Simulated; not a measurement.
An 8-atom cell of ZrSe₃ started from a crystallographic database at its r2SCAN+rVV10 geometry, run in a PAW code at 4 levels of theory. No spin polarisation and no zero-point or thermal motion.

The LDA input:
```yaml
crystal:
  lattice:
    - [5.4567396327, 0.0, -0.0048171201]
    - [0.0, 3.7637506066, 0.0]
    - [-1.2480553234, 0.0, 9.3973294196]
  atoms:
    - { symbol: Zr, position: [0.2855622508, 0.25, 0.6562980511] }
    - { symbol: Zr, position: [0.7144377492, 0.75, 0.3437019489] }
    - { symbol: Se, position: [0.7630853854, 0.25, 0.5547516276] }
    - { symbol: Se, position: [0.2369146146, 0.75, 0.4452483724] }
    - { symbol: Se, position: [0.456410099, 0.25, 0.1734319055] }
    - { symbol: Se, position: [0.543589901, 0.75, 0.8265680945] }
    - { symbol: Se, position: [0.8849706383, 0.25, 0.1677584142] }
    - { symbol: Se, position: [0.1150293617, 0.75, 0.8322415858] }
kpoints:
  mp_grid: { grid: [6, 8, 4] }
  band_path:
    path:
      - [0.0, 0.0, 0.0]
      - [0.0, 0.5, 0.0]
      - [0.0, 0.5, 0.5]
      - [0.0, 0.0, 0.5]
      - [-0.5, 0.0, 0.5]
      - [-0.5, 0.5, 0.5]
      - [-0.5, 0.5, 0.0]
      - [-0.5, 0.0, 0.0]
      - [-0.104167, 0.0, 0.015625]
    npoints: 1
hamiltonian:
  xc: lda
scf:
  occupations: { method: fixed }
  n_extra_bands: 6
output:
  forces: true
  stress: true
  eigenvalues: true
```

Main results, then, where recorded, the levels near the gap in eV from the Fermi energy (columns number the bands from 0), one row a point of the path (Γ, Z, D, B, A, E, C₂, Y₂, (-0.104, 0, 0.016)):
```
Crystal: 8 atoms, lattice volume = 192.978 Å³
Symmetry: 4 space group operations
Space group: P21/m (ITA 11)
```
```
Basis set: ecut = 420 eV, 3759 PW (Γ)
k-points: 70 of 192
SCF 1 converged in 8 iterations: F = -40463.125621 eV  dr2 = 2.33e-8
Free energy (F): -40463.125621 eV
Fermi energy:    9.080609 eV
--- Forces (eV/Å), atoms counted from 1 ---
  atom   1  Zr      0.00858      0.00000      0.06017
  atom   2  Zr    -0.00858      0.00000    -0.06017
  atom   3  Se    -0.00391      0.00000    -0.04966
  atom   4  Se      0.00391      0.00000      0.04966
  atom   5  Se    -0.06278      0.00000      0.23921
  atom   6  Se      0.06278      0.00000    -0.23921
  atom   7  Se      0.06971      0.00000      0.25144
  atom   8  Se    -0.06971      0.00000    -0.25144
--- Stress (GPa, compression-positive) ---
       -3.736229       0.000000       0.018360
        0.000000      -3.912066       0.000000
        0.018360       0.000000      -3.189216
  P = ⅓ Tr σ = -3.6125 GPa (-36.125 kbar)
```
```tsv
band_57	band_58	band_59	band_60	band_61	band_62
-0.568	-0.115	0.000	0.653	1.013	2.585
-1.667	-1.139	-1.139	2.347	2.347	2.747
-1.873	-1.133	-1.133	2.371	2.371	2.751
-0.578	-0.144	-0.093	0.503	1.166	2.600
-0.840	-0.420	-0.396	0.365	0.586	1.124
-1.640	-1.385	-1.385	0.601	0.601	2.493
-1.793	-1.287	-1.287	0.591	0.591	2.404
-0.517	-0.354	-0.272	0.322	0.674	1.115
-0.554	-0.292	0.007	0.687	1.026	2.336
```

LDA gives an indirect gap of 0.31 eV, from k = (-0.104, 0, 0.016) to C₂–Y₂ (0.75 of the way from C₂); the least direct gap is 0.59 eV at B–Γ (0.50 of the way from B).

r2SCAN. Against the first input these blocks differ (the band path and keys that only write files left aside):
```yaml
hamiltonian:
  xc: r2scan
```

```
Basis set: ecut = 500 eV, 4869 PW (Γ)
k-points: 70 of 192
SCF 1 converged in 8 iterations: F = -41268.679077 eV  dr2 = 5.22e-8
Free energy (F): -41268.679077 eV
Fermi energy:    9.084174 eV
--- Forces (eV/Å), atoms counted from 1 ---
  atom   1  Zr      0.00262      0.00000    -0.00530
  atom   2  Zr    -0.00262      0.00000      0.00530
  atom   3  Se    -0.00019      0.00000    -0.01773
  atom   4  Se      0.00019      0.00000      0.01773
  atom   5  Se      0.01890      0.00000      0.00453
  atom   6  Se    -0.01890      0.00000    -0.00453
  atom   7  Se    -0.01558      0.00000      0.00283
  atom   8  Se      0.01558      0.00000    -0.00283
--- Stress (GPa, compression-positive) ---
        0.722428       0.000000       0.001399
        0.000000       0.976531       0.000000
        0.001399       0.000000       1.112223
  P = ⅓ Tr σ = 0.9371 GPa (9.371 kbar)
```
```tsv
band_57	band_58	band_59	band_60	band_61	band_62
-0.539	-0.068	-0.001	1.091	1.465	2.962
-1.687	-1.111	-1.111	2.811	2.811	3.214
-1.878	-1.106	-1.106	2.835	2.835	3.218
-0.548	-0.097	-0.091	0.962	1.622	2.969
-0.766	-0.414	-0.389	0.722	0.944	1.550
-1.643	-1.355	-1.355	0.988	0.988	2.905
-1.796	-1.264	-1.264	0.976	0.976	2.822
-0.450	-0.353	-0.268	0.668	1.013	1.543
-0.527	-0.238	0.008	1.127	1.474	2.725
```

r2SCAN gives an indirect gap of 0.66 eV, from k = (-0.104, 0, 0.016) to Y₂; the least direct gap is 0.94 eV at Y₂. The mean pressure at these positions is +0.94 GPa, compression counted positive.

Q: In the first input these blocks are replaced (the band path and keys that only write files left aside):
```yaml
kpoints:
  mp_grid: { grid: [4, 4, 2] }
hamiltonian:
  xc: r2scanh
```
What comes out?

A:
```
Basis set: ecut = 500 eV, 4869 PW (Γ)
k-points: 18 of 32
SCF 1 stopped early in 6 iterations: F = -41268.628279 eV  dr2 = 1.36e-5
SCF 2 converged in 7 iterations: F = -41266.473986 eV  dr2 = 6.99e-8
hybrid outer 1: dexx = +2.847e-3 eV, tail = 5.69e-6 eV
SCF 3 converged in 3 iterations: F = -41266.474034 eV  dr2 = 6.40e-9
hybrid outer 2: dexx = +4.969e-8 eV, tail = 1.67e-8 eV, Δε = 2.26e-4 eV, ΔF = 1.29e-3 eV/Å
Free energy (F): -41266.474034 eV
Fermi energy:    8.801661 eV
--- Forces (eV/Å), atoms counted from 1 ---
  atom   1  Zr      0.00359      0.00000      0.00763
  atom   2  Zr    -0.00359      0.00000    -0.00763
  atom   3  Se      0.00040      0.00000    -0.08038
  atom   4  Se    -0.00040      0.00000      0.08038
  atom   5  Se      0.21862      0.00000      0.06099
  atom   6  Se    -0.21862      0.00000    -0.06099
  atom   7  Se    -0.21468      0.00000      0.06643
  atom   8  Se      0.21468      0.00000    -0.06643
--- Stress (GPa, compression-positive) ---
        0.056392       0.000000       0.009038
        0.000000       0.896007       0.000000
        0.009039       0.000000       0.511189
  P = ⅓ Tr σ = 0.4879 GPa (4.879 kbar)
```
```tsv
band_57	band_58	band_59	band_60	band_61	band_62
-0.575	-0.048	0.000	1.608	2.017	3.534
-1.777	-1.171	-1.171	3.372	3.372	3.859
-1.970	-1.166	-1.166	3.398	3.398	3.866
-0.585	-0.092	-0.078	1.484	2.172	3.540
-0.797	-0.441	-0.414	1.233	1.465	2.097
-1.703	-1.418	-1.418	1.526	1.526	3.456
-1.872	-1.331	-1.331	1.513	1.513	3.367
-0.456	-0.379	-0.290	1.168	1.527	2.091
-0.546	-0.227	0.007	1.647	2.024	3.285
```
With r2SCANh the valence top lies at k = (-0.104, 0, 0.016) and the conduction bottom at Y₂, 1.16 eV higher; the smallest vertical gap, at Y₂, is 1.46 eV. With the atoms held, the mean pressure is +0.5 GPa (compression positive). (The program warns that its thresholds are loose for a hybrid's stress.)

Q: In the first input these blocks are replaced (the band path and keys that only write files left aside):
```yaml
kpoints:
  mp_grid: { grid: [4, 4, 2] }
hamiltonian:
  xc: hse06
```
What comes out?

A:
```
Basis set: ecut = 420 eV, 3759 PW (Γ)
k-points: 18 of 32
SCF 1 stopped early in 6 iterations: F = -41190.573154 eV  dr2 = 3.91e-6
Exchange kernel: α = 0.2500, screened, ω = 0.2079 Å⁻¹, Wigner–Seitz truncation, v(0) = 1039.4886 eV·Å³, q-mesh 4×4×2
SCF 2 stopped early in 8 iterations: F = -41204.725584 eV  dr2 = 6.51e-6
hybrid outer 1: dexx = +4.675e-2 eV, tail = 3.85e-4 eV
SCF 3 converged in 7 iterations: F = -41204.726546 eV  dr2 = 2.56e-9
hybrid outer 2: dexx = +8.534e-6 eV, tail = 1.33e-7 eV, Δε = 5.09e-3 eV, ΔF = 9.64e-3 eV/Å
SCF 4 converged in 2 iterations: F = -41204.726543 eV  dr2 = 2.43e-10
hybrid outer 3: dexx = +1.635e-9 eV, tail = 5.90e-10 eV, Δε = 7.91e-5 eV, ΔF = 2.82e-4 eV/Å
Free energy (F): -41204.726543 eV
Fermi energy:    8.873218 eV
--- Forces (eV/Å), atoms counted from 1 ---
  atom   1  Zr      0.00465      0.00000      0.02862
  atom   2  Zr    -0.00465      0.00000    -0.02862
  atom   3  Se    -0.00301      0.00000    -0.09525
  atom   4  Se      0.00301      0.00000      0.09525
  atom   5  Se      0.22734      0.00000      0.14382
  atom   6  Se    -0.22734      0.00000    -0.14382
  atom   7  Se    -0.22316      0.00000      0.15299
  atom   8  Se      0.22316      0.00000    -0.15299
--- Stress (GPa, compression-positive) ---
       -0.529341       0.000000       0.024437
        0.000000       0.229301       0.000000
        0.024437       0.000000       0.172134
  P = ⅓ Tr σ = -0.0426 GPa (-0.426 kbar)
```
```tsv
band_57	band_58	band_59	band_60	band_61	band_62
-0.618	-0.048	0.000	1.459	1.923	3.496
-1.872	-1.242	-1.242	3.287	3.287	3.863
-2.062	-1.238	-1.238	3.313	3.313	3.872
-0.628	-0.092	-0.079	1.339	2.065	3.505
-0.857	-0.473	-0.445	1.173	1.406	2.001
-1.749	-1.487	-1.487	1.476	1.476	3.381
-1.937	-1.407	-1.407	1.462	1.462	3.284
-0.497	-0.410	-0.320	1.098	1.468	1.995
-0.580	-0.241	0.005	1.500	1.931	3.235
```
The HSE06 gap is indirect, 1.09 eV (k = (-0.104, 0, 0.016) to Y₂), below the direct gap of 1.42 eV at B. The mean stress is close to zero (0.0 GPa). (The program warns that its thresholds are loose for a hybrid's stress.)

Small level splittings and stresses of the hybrids carry the error of their coarser meshes.

Totals of different functionals can't be compared.

The runs are scalar-relativistic, without spin-orbit coupling.

The meshes of the hybrids are coarse, so their gaps aren't converged to the digits shown.

Run times: 7 timed runs behind this (inputs of 8 atoms) took 17 s to 4.7 min of wall time each (median 61 s), on 4 threads of Arm Neoverse V1. For example: LDA single point, 17 s; r2SCAN single point, 36 s; r2SCAN+rVV10 relaxation, 2.8 min; HSE06 single point, 3.5 min; r2SCANh single point, 4.7 min. Launch command: `dft run input.yaml --threads 4 --pin off --max-ram 7372MiB --backend cpu --events-out ev --progress --plain --runs-dir out`. Each time covers all that its run computed. The hosts were shared, and the program was a development build.
